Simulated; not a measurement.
SnSb (Stistaite) under changes of volume

One of the cells (28.704 Å³/atom); the others are scaled copies at fixed shape and fractional positions:

```xyz
2
Lattice="2.1534 1.2433 3.5737 -2.1534 1.2433 3.5737 0.0000 -2.4865 3.5737" Properties=species:S:1:pos:R:3 pbc="T T T"
Sb    0.0000    0.0000    5.3606
Sn    0.0000    0.0000    0.0000
```

- Program: an electronic-structure code
- Functional: B3LYP
- Potentials or basis: built-in PAW
- Cutoff: 420 eV (not typed: the program's choice for these potentials)
- k mesh: 4 × 4 × 4
- Occupations: fermi-dirac, width 0.05 eV
- Spin: no spin polarisation

```csv
volume (Å³/atom),energy over the lowest point (meV/atom),pressure (GPa)
26.982,?,?
27.556,44.61,5.9
28.130,26.41,4.3
28.704,13.39,3.0
29.278,4.96,1.8
29.852,0.63,0.7
30.426,0.00,-0.3
```

Task: What does the run at 26.982 Å³/atom give?

Result: Energy over the lowest point 68.61 meV/atom; pressure 7.6 GPa.

Worked out: A Birch-Murnaghan fit of order 3 (a polynomial in V^(-2/3)) to the other rows has its minimum at 30.24 Å³/atom with B0 = V·E''(V) = 50 GPa and B' = 4.9 at fixed shape and positions, which overstates the stiffness. It gives 68.58 meV/atom at 26.982 Å³/atom, against the run's 68.61, and -dE/dV = 7.6 GPa, against 7.6.

Energies are extrapolated to zero smearing.

Caveats: all runs use coarse meshes; the PAW data sets come from PBE, with cores solved anew for the run's functional, which leaves a small shift of forces and pressure; the thresholds are loose for stress.

Run times: 7 timed runs behind this (B3LYP single point; inputs of 2 atoms) took 16 to 17 s of wall time each (median 17 s), on 2 threads of Intel Xeon at 2.6 GHz (Ice Lake). Launch command: `dft run input.yaml --threads 2 --pin off --max-ram 5632MiB --backend cpu --events-out ev --progress --plain --runs-dir out`. The hosts were shared, and the program was a development build.
